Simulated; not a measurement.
**Where the states of LiHPd lie**

```
CELL_PARAMETERS angstrom
2.77947 0.00000 0.00000
0.00000 2.77947 0.00000
0.00000 0.00000 3.90432
ATOMIC_POSITIONS crystal
Li 0.50000 0.50000 0.50000
H 0.50000 0.50000 0.00000
Pd 0.00000 0.00000 0.00000
```

The cell is the one relaxed in the Materials Project (mp-1018133), not relaxed further here; entries there can be hypothetical.

Spin polarisation is left out, and whether a magnetic state lies lower isn't shown here.

Level of theory: DFT, LDA, all-electron LAPW, scalar-relativistic.

Numerical set-up: a Γ-centred 15×15×11 k mesh, Fermi–Dirac smearing of 0.03 eV, basis error target 1 meV/atom, no spin polarisation.

(1) Where is the centre of the filled Pd 4d states between -14 eV and the top of the filled states?

(2) Tabulate the density of states.

Results:

(1) -3.38 eV from the Fermi level.

(2) States per eV and cell, averaged over 0.4 eV, from -9.4 to 4.8 eV, with energies (bin centres) from the Fermi level; empty bins are left out. The partial columns, the largest 3 alone, are projections on Löwdin-orthogonalised atomic shells (those that the program's projection atoms carry: the occupied ones and, for some elements, an empty d or f shell; other empty shells have no column), summed over atoms of an element. Weights on diffuse s and p shells depend on that basis and aren't pure angular character.
| E (eV) | total | Pd 4d | H 1s | Li 2s |
| --- | --- | --- | --- | --- |
| -9.3 | 0.11 | 0.02 | 0.06 | 0.03 |
| -8.9 | 0.30 | 0.05 | 0.17 | 0.06 |
| -8.5 | 0.32 | 0.05 | 0.19 | 0.07 |
| -8.1 | 0.55 | 0.18 | 0.28 | 0.07 |
| -7.7 | 0.92 | 0.38 | 0.45 | 0.07 |
| -7.3 | 1.26 | 0.48 | 0.66 | 0.09 |
| -6.9 | 0.67 | 0.22 | 0.37 | 0.05 |
| -6.5 | 0.43 | 0.12 | 0.26 | 0.03 |
| -6.1 | 0.28 | 0.06 | 0.19 | 0.02 |
| -5.7 | 0.17 | 0.03 | 0.12 | 0.01 |
| -4.9 | 0.38 | 0.36 | 0.01 | 0.00 |
| -4.5 | 1.64 | 1.54 | 0.05 | 0.01 |
| -4.1 | 4.00 | 3.69 | 0.04 | 0.21 |
| -3.7 | 3.23 | 2.91 | 0.00 | 0.25 |
| -3.3 | 2.25 | 2.06 | 0.00 | 0.12 |
| -2.9 | 3.11 | 2.94 | 0.03 | 0.07 |
| -2.5 | 3.97 | 3.70 | 0.08 | 0.11 |
| -2.1 | 3.99 | 3.72 | 0.11 | 0.08 |
| -1.7 | 0.84 | 0.65 | 0.08 | 0.06 |
| -1.3 | 0.49 | 0.31 | 0.07 | 0.07 |
| -0.9 | 0.44 | 0.24 | 0.06 | 0.10 |
| -0.5 | 0.34 | 0.10 | 0.06 | 0.13 |
| -0.1 | 0.42 | 0.09 | 0.06 | 0.17 |
| 0.3 | 0.48 | 0.08 | 0.06 | 0.17 |
| 0.7 | 0.55 | 0.09 | 0.06 | 0.17 |
| 1.1 | 0.81 | 0.13 | 0.07 | 0.17 |
| 1.5 | 0.74 | 0.11 | 0.08 | 0.15 |
| 1.9 | 0.68 | 0.08 | 0.08 | 0.13 |
| 2.3 | 0.56 | 0.06 | 0.07 | 0.10 |
| 2.7 | 0.46 | 0.05 | 0.07 | 0.08 |
| 3.1 | 0.36 | 0.03 | 0.05 | 0.05 |
| 3.5 | 0.34 | 0.02 | 0.03 | 0.03 |
| 3.9 | 0.28 | 0.01 | 0.01 | 0.01 |
| 4.3 | 0.43 | 0.02 | 0.03 | 0.02 |
| 4.7 | 1.02 | 0.08 | 0.16 | 0.07 |

Cost: the run behind this (3 atoms in its input) took 43 s of wall time on one thread (processor not recorded). The program was a development build.
